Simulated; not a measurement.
# SnPt (P6_3/mmc): further runs

One crystal, SnPt, is run at these levels: PBEsol; tasks: relaxation of cell and atoms.

Program: an electronic-structure code. These are calculated values, not measurements. Logs are shortened: lines on timing, memory, paths and dates and some standing lists are left out, and cuts for length are marked.

## Step 1: The structure

The structure is hexagonal, space group P6_3/mmc (No. 194). Conventional cell: a = 4.101 Å, b = 4.101 Å, c = 5.441 Å, α = 90.00°, β = 90.00°, γ = 120.00°. Around Pt (site symmetry -3m) lie 2 Pt at 2.72 Å and 6 Sn at 2.73 Å. Sn (site symmetry -6m2) is surrounded by 6 Pt at 2.73 Å.

## Step 2: Relaxation of cell and atoms, PBEsol

Input file input.yaml:

```yaml
crystal:
  lattice:
    - [4.1014, 0.0, 0.0]
    - [-2.0507, 3.5519165911, 0.0]
    - [0.0, 0.0, 5.4405]
  atoms:
    - { symbol: Pt, position: [0.0, 0.0, 0.5] }
    - { symbol: Pt, position: [0.0, 0.0, 0.0] }
    - { symbol: Sn, position: [0.6666666667, 0.3333333333, 0.75] }
    - { symbol: Sn, position: [0.3333333333, 0.6666666667, 0.25] }
hamiltonian:
  xc: pbesol
  pseudopotentials: { kind: paw }
kpoints:
  mp_grid: { grid: [8, 8, 5] }
scf:
  occupations: { method: fermi_dirac, width: 0.05 }
output:
  forces: true
  stress: true
  eigenvalues: true
relax:
  f_tol: 0.01
  max_steps: 40
  cell: { stress_tol: 0.05 }
```

Potentials or basis: built-in PAW.

Run with:

```bash
$ dft run input.yaml --threads 2 --pin off --max-ram 5632MiB --backend cpu --events-out ev --progress --plain --runs-dir out
```

The log of the run:

```text
Warning: RAYON_NUM_THREADS=2 ignored (pool sized by the plan → 2); use --threads N
Engine: dft, aarch64-unknown-linux-gnu
Pseudopotentials: kind: paw
Pseudopotential: Pt, paw, valence charge 18, recommended cutoff 420 eV (normal), Pt.paw
Pseudopotential: Sn, paw, valence charge 14, recommended cutoff 420 eV (normal), Sn.paw
Functional definition: PBEsol
  exchange = pbesol_x
  correlation = pbesol_c
Crystal: 4 atoms, lattice volume = 79.256 Å³
Basis set: ecut = 420 eV, 1555 PW (Γ), exchange–correlation on 60×60×80 points (8 copies of the dense FFT grid, shifted against one another)
Bands: 39, of which v1, the nominal top of the filled ones, is band 32 counted from 1 (31 counted from 0)
Symmetry: 24 space group operations
Space group: P63/mmc (ITA 194), of the structure as read, at distance tolerance 4.3e-5 Å
k-points: 30 of 320
Non-local potential: Pt, projectors of the file, l = 0: 3, l = 1: 2, l = 2: 2, l = 3: 1
Non-local potential: Sn, projectors of the file, l = 0: 2, l = 1: 2, l = 2: 2, l = 3: 2
PAW form: soft (Blöchl's): semilocal exchange-correlation on the pseudo side does not see the compensation charge
PAW frozen core: Pt, regenerated for the run's functional, and the local potential with it (the file was generated under x = pbe(κ = 0.804, μ = 0.2195149727645171), c = pbe(β = 0.06672455060314922))
PAW frozen core: Sn, regenerated for the run's functional, and the local potential with it (the file was generated under x = pbe(κ = 0.804, μ = 0.2195149727645171), c = pbe(β = 0.06672455060314922))
PAW one-centre angular grid: Pt, 590 points (default); XC on 64 Gauss nodes
PAW one-centre angular grid: Sn, 590 points (default); XC on 64 Gauss nodes
Initial density: superposition of atomic densities (neutral atoms: chi_scale 0, normalization atom), corrected by the library's trained network
Initial wavefunctions: pseudopotential atomic-orbital guess
Functional: x = pbesol(κ = 0.804, μ = 0.12345679012345678), c = pbesol(β = 0.046)
SCF iter   1: F=—  HF=-36669.560793 eV  |F-HF|=—  |Δ(HF+E_count)|=         —  Δρ=5.31e-3  dr2=2.04e-2  ethr=1.77e-3  ⟨swp⟩=6.8  Hψ=4799  notcnv=0  defer=3
preconditioner: auto → LDOS  [insulator: Δε(μ)=0.189 eV  Ē_g=15.757 eV  σ=0.050 eV  W_gap=0.66  n_scr=22 (ndim 8)  ℏωp=28.9 eV  f_vac=0.011  D(μ)=0.86/eV (n_scr^D=2)  ε∞_Penn≈4.4  β→1.0]
SCF iter   2: F=—  HF=-36669.561278 eV  |F-HF|=—  |Δ(HF+E_count)|=   4.85e-4  Δρ=4.79e-3  dr2=2.24e-2  ethr=3.19e-5  ⟨swp⟩=2.1  Hψ=2452  notcnv=0  defer=44
preconditioner: auto → Resta (q_TF=auto, 2.633 Å⁻¹)  ε∞=4.3  [insulator: Δε(μ)=0.168 eV  Ē_g=15.821 eV  σ=0.050 eV  W_gap=0.63  n_scr=22 (ndim 8)  ℏωp=28.9 eV  f_vac=0.009  D(μ)=0.91/eV (n_scr^D=2)  ε∞_Penn≈4.3  β→0.5]
SCF iter   3: F=—  HF=-36669.555088 eV  |F-HF|=—  |Δ(HF+E_count)|=   6.19e-3  Δρ=8.14e-4  dr2=1.36e-4  ethr=3.19e-5  ⟨swp⟩=3.0  Hψ=2182  notcnv=0  defer=44
SCF iter   4: F=—  HF=-36669.555094 eV  |F-HF|=—  |Δ(HF+E_count)|=   6.11e-6  Δρ=1.24e-4  dr2=6.74e-6  ethr=2.13e-7  ⟨swp⟩=2.5  Hψ=2121  notcnv=0  defer=44
[... 57 lines left out ...]
SCF converged after 4 iterations
Free energy (F): -36669.560207 eV
Harris-Foulkes:  -36669.560207 eV  (|F-HF|=0.00e0)
Internal energy: -36669.552397 eV  (E = F + TS)
E sigma→0 (E₀):  -36669.556302 eV
Entropy (-TS):   -0.007810 eV (-1.953 meV/atom)
Fermi energy:    16.100445 eV
--- Per-component energies (eV) ---
  E_band       = -549.075038
  E_kinetic    = 1657.027077
  E_local      = -5494.912683  (includes V_loc(G=0)·N_el)
  E_nonlocal   = 346.001165
  E_hartree    = 2523.549761
  E_xc         = -1280.255702
  E_vxc        = -800.720878  (∫ρ·V_xc dr)
  E_paw        = -26770.251412  (= ΣΔE_a)
  E_vpaw       = -1303.569987  (= ΣTr[D̂ρ^β])
  E_aug_tail   = 0.000389  (compensation charges beyond the density's cutoff)
  E_ewald      = -7651.854634
  E_core_change = 1.143642  (= ΣΔE_core)
  E_smearing   = -0.007810  (= −TS)
  E_closure    = 0.000000  (closes the sum)
  Σ components = -36669.560207   (vs F -36669.560207, Δ=0.00e0)
--- Forces (eV/Å), atoms counted from 1 ---
  atom   1  Pt    -0.00000000     0.00000000     0.00000000
  atom   2  Pt    -0.00000000    -0.00000000     0.00000000
  atom   3  Sn    -0.00000000    -0.00000000    -0.00000000
  atom   4  Sn     0.00000000     0.00000000     0.00000000
  max |Σ_I F_I| component: 5.26e-30 eV/Å
--- Stress (GPa, compression-positive) ---
       -0.005012       0.000000       0.000000
        0.000000      -0.005012       0.000000
        0.000000       0.000000      -0.007437
  P = ⅓ Tr σ = -0.0058 GPa (-0.058 kbar)
--- Band table (eV; the first three rows and the last of 30) ---
  k-point 0: bands = ["-82.6101", "-82.5951", "-37.0543", "-36.7892", "-36.7892", "-36.7588", "-36.7588", "-36.7410", "-5.4093", "-5.4093", "-5.3561", "-5.3561", "-5.3521", "-5.3381", "-5.3381", "-5.3337", "-5.3130", "-5.3130", "4.6987", "9.6578", "9.9361", "10.3688", "10.7256", "10.7256", "11.9154", "11.9154", "12.8614", "12.8614", "14.1802", "14.1802", "17.3535", "17.8170", "17.8170", "19.8005", "20.8670", "21.3252", "21.3252", "21.8077", "22.7389"]
  k-point 1: bands = ["-82.6087", "-82.5966", "-37.0248", "-36.7863", "-36.7863", "-36.7714", "-36.7617", "-36.7617", "-5.4025", "-5.4025", "-5.3581", "-5.3581", "-5.3500", "-5.3376", "-5.3376", "-5.3351", "-5.3185", "-5.3185", "4.9342", "8.1292", "10.6637", "10.8992", "10.8992", "11.4313", "12.0502", "12.0502", "12.6369", "12.6369", "13.7594", "13.7594", "16.7257", "18.3994", "18.3994", "19.6798", "20.3951", "21.1728", "21.1728", "22.3635", "22.8277"]
  k-point 2: bands = ["-82.6050", "-82.6003", "-36.9473", "-36.8505", "-36.7787", "-36.7787", "-36.7693", "-36.7693", "-5.3852", "-5.3852", "-5.3672", "-5.3672", "-5.3448", "-5.3391", "-5.3354", "-5.3354", "-5.3292", "-5.3292", "5.6202", "6.7071", "11.3854", "11.3854", "11.4413", "12.0545", "12.0545", "12.1209", "12.4370", "12.4370", "13.0345", "13.0345", "16.5214", "17.8889", "19.5596", "19.5596", "20.6047", "20.6047", "21.5879", "22.7962", "23.0890"]
  k-point 29: bands = ["-82.6049", "-82.6003", "-36.9469", "-36.8503", "-36.7806", "-36.7800", "-36.7711", "-36.7706", "-5.3884", "-5.3792", "-5.3790", "-5.3506", "-5.3436", "-5.3361", "-5.3288", "-5.3271", "-5.3094", "-5.3089", "7.9330", "7.9713", "10.1719", "10.7915", "11.0262", "11.6369", "12.0489", "12.2474", "12.4915", "12.8844", "12.9453", "13.1104", "14.1789", "14.5536", "15.0982", "15.8151", "21.2785", "21.6635", "22.9715", "23.2291", "24.2999"]
--- Relaxed structure (5 steps of the walk, 4 accepted, 1 SCFs on fresh bases) ---
  F+E_penalty+E_count = -36669.56020735 eV   max|allowed force component| = 1.388e-17 eV/Å   (the final SCF, on the basis selected at the relaxed cell)
  cell:  # Å, volume = 80.1318 Å³
    - [4.124221418581978, -4.788838101032746e-37, -4.597284576991437e-34]
    - [-2.062110709290989, 3.571680519323888, 3.5833791548220657e-19]
    - [-6.09829003292943e-34, 5.488691468912747e-19, 5.43989007039676]
  atoms:
    - { symbol: Pt, position: [6.018531076210112e-35, 1.8055593228630336e-34, 0.5] }
    - { symbol: Pt, position: [5.885678365615732e-35, 1.7991134060577125e-34, -3.1113167267421736e-37] }
    - { symbol: Sn, position: [0.6666666666666666, 0.3333333333333333, 0.75] }
    - { symbol: Sn, position: [0.3333333333333333, 0.6666666666666666, 0.25] }
```

It took 16 s on 2 threads of Arm Neoverse V2, shared host; peak memory 0.41 GiB.

What came out:

- Free energy: -36669.5602 eV
- Relaxed volume: 20.03 Å³/atom
- Relaxed cell: a = 4.124 Å, b = 4.124 Å, c = 5.440 Å, α = 90.00°, β = 90.00°, γ = 120.00°
- Space group after relaxing (to 0.05 Å): P6_3/mmc (No. 194)
- Energy gained by relaxing: 1.3 meV/atom
- Ionic steps: 5
- Pressure after relaxing: 0.0 GPa
- Band gap on the k mesh: none (metal or under the smearing width)

Step by step:
| step | energy change (eV) | largest force (eV/Å) | volume (Å³) |
| --- | --- | --- | --- |
| 1 | 0.0000 | 0.0000 | 79.26 |
| 2 | -0.0045 | 0.0000 | 80.14 |
| 3 | -0.0045 | 0.0000 | 80.18 |
| 4 | -0.0046 | 0.0000 | 80.13 |
| 5 | -0.0051 | 0.0000 | 80.13 |

Final structure:
```xyz
4
Lattice="4.1242 0.0000 0.0000 -2.0621 3.5717 0.0000 0.0000 0.0000 5.4399" Properties=species:S:1:pos:R:3 pbc="T T T"
Pt    0.0000    0.0000    2.7199
Pt    0.0000    0.0000    0.0000
Sn    2.0621    1.1906    4.0799
Sn    0.0000    2.3811    1.3600
```

Levels at points of the mesh, in eV from the Fermi level:
| k point | band 30 | band 31 | band 32 | band 33 | band 34 | band 35 |
| --- | --- | --- | --- | --- | --- | --- |
| (0.00, 0.00, 0.00) | -1.92 | 1.25 | 1.72 | 1.72 | 3.70 | 4.77 |
| (0.00, -0.50, 0.00) | -1.99 | -1.89 | -1.83 | -1.52 | 0.99 | 2.68 |

Caveat: the plane-wave basis is chosen anew once the cell has moved, so the energies of steps on either side of that aren't comparable; the PAW data sets come from PBE, with cores solved anew for the run's functional, which leaves a small shift of forces and pressure. The run has no spin-orbit coupling, so splittings on Pt are missing.

## Step 3: Relaxation of cell and atoms, PBEsol, target pressure 2 GPa, at which the enthalpy is minimised

input.yaml, as its differences from that of step 2:

```diff
@@ -24,2 +24,2 @@
   max_steps: 40
-  cell: { stress_tol: 0.05 }
+  cell: { stress_tol: 0.05, p_target: 2.0 }
```

Potentials or basis: built-in PAW.

Run with:

```bash
$ dft run input.yaml --threads 2 --pin off --max-ram 5632MiB --backend cpu --events-out ev --progress --plain --runs-dir out
```

Run time: 11 s. Hardware: 2 threads of Arm Neoverse V2, shared host; peak memory 0.41 GiB.

It converged, with:

```
Free energy                                            : -36669.5538 eV
Relaxed volume                                         : 19.77 Å³/atom
Relaxed cell                                           : a = 4.104 Å, b = 4.104 Å, c = 5.423 Å, α = 90.00°, β = 90.00°, γ = 120.00°
Space group after relaxing (to 0.05 Å)                 : P6_3/mmc (No. 194)
Energy change on relaxing (the enthalpy is what falls) : +0.3 meV/atom
Ionic steps                                            : 3
Pressure after relaxing                                : 2.0 GPa
Band gap on the k mesh                                 : none (metal or under the smearing width)
```

The path:
```csv
step,energy change (eV),largest force (eV/Å),volume (Å³)
1,0.0000,0.0000,79.26
2,0.0012,0.0000,79.09
3,0.0013,0.0000,79.09
```

Final structure:
```xyz
4
Lattice="4.1038 0.0000 0.0000 -2.0519 3.5540 0.0000 0.0000 0.0000 5.4227" Properties=species:S:1:pos:R:3 pbc="T T T"
Pt    0.0000    0.0000    2.7113
Pt    0.0000    0.0000    0.0000
Sn    2.0519    1.1847    4.0670
Sn    0.0000    2.3693    1.3557
```

Levels at points of the mesh, in eV from the Fermi level:
| k point | band 30 | band 31 | band 32 | band 33 | band 34 | band 35 |
| --- | --- | --- | --- | --- | --- | --- |
| (0.00, 0.00, 0.00) | -1.96 | 1.27 | 1.74 | 1.74 | 3.72 | 4.81 |
| (0.00, -0.50, 0.00) | -2.04 | -1.93 | -1.88 | -1.55 | 1.06 | 2.71 |

Caveat: the plane-wave basis is chosen anew once the cell has moved, so the energies of steps on either side of that aren't comparable; the PAW data sets come from PBE, with cores solved anew for the run's functional, which leaves a small shift of forces and pressure.
